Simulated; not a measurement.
Settings and field gradients in KSrVO4

Cell: a COD entry.

```cif
data_KSrVO4
_symmetry_space_group_name_H-M 'P2_12_12_1'
_symmetry_Int_Tables_number 19
_cell_length_a 5.8650
_cell_length_b 7.4910
_cell_length_c 10.0210
_cell_angle_alpha 90.000
_cell_angle_beta 90.000
_cell_angle_gamma 90.000
loop_
_atom_site_label
_atom_site_type_symbol
_atom_site_symmetry_multiplicity
_atom_site_Wyckoff_symbol
_atom_site_fract_x
_atom_site_fract_y
_atom_site_fract_z
K K 4 a 0.5135 0.5927 0.9214
Sr Sr 4 a 0.9822 0.2490 0.8007
V V 4 a 0.0134 0.4753 0.0837
O13 O 4 a 0.2630 0.9810 0.8321
O17 O 4 a 0.0601 0.2532 0.0644
O21 O 4 a 0.7424 0.9449 0.8273
O25 O 4 a 0.0060 0.5681 0.9246
```

One atom of each set is listed.

Reference run. Level of theory: DFT, PBE, plane waves and PAW, scalar-relativistic, 420 eV cutoff, Γ-centred 4×3×2 k-points, Fermi–Dirac smearing 0.02 eV.

It gives V_zz (10²¹ V/m²) Sr 4.99 (η 0.94), V -1.85 (η 0.93), O25 1.32 (η 0.66), among others. Each of these runs changes the input as listed (caps on SCF iterations aside):

A. scf.initial_density.chi_scale: not typed → 0.1; kpoints.mp_grid.grid: [4, 3, 2] → [2, 2, 1]
B. total_charge: not typed → 1

Q: How does each run end, and how far do the gradients move?

A: 

```json
{"run": "A", "Sr V_zz (η)": "4.98 (0.93)", "V V_zz (η)": "-1.86 (0.93)", "O25 V_zz (η)": "1.33 (0.70)", "largest change of a gradient tensor, all atoms": "0.05", "note": "converged; mesh coarser than the reference's"}
{"run": "B", "Sr V_zz (η)": "4.83 (0.91)", "V V_zz (η)": "-1.83 (0.92)", "O25 V_zz (η)": "-0.84 (0.36)", "largest change of a gradient tensor, all atoms": "1.54", "note": "converged; cell charge +1 on a uniform background; no gap left; on O25 the largest value lies along another axis; odd number of electrons without spin polarisation"}
```

Run B moves them most, on O25 (V_zz from 1.32 to -0.84); against its own size the tensor moves most on O13 among sites above 0.3 (by 1.48, V_zz from 1.11 to -1.13).

In run A the shift comes from kpoints.mp_grid.grid: the other keys steer the path to self-consistency or leave the density as it is.

On the reference run: The largest force is 0.3 eV/Å, so the atoms aren't at the calculated equilibrium and relaxing them would move these values. Without spin–orbit coupling (the program notes it for Sr) the gradients can shift by some per cent, and by up to a factor of two, as the program warns.

Run times: 3 timed runs behind this (inputs of 28 atoms) took 31 s to 2.7 min of wall time each, on one thread of Arm Neoverse V1. Launch command: `dft run input.yaml --threads 1 --pin off --max-ram 3072MiB --backend cpu --events-out ev --progress --plain --runs-dir out`. The hosts were shared, and the program was a development build.
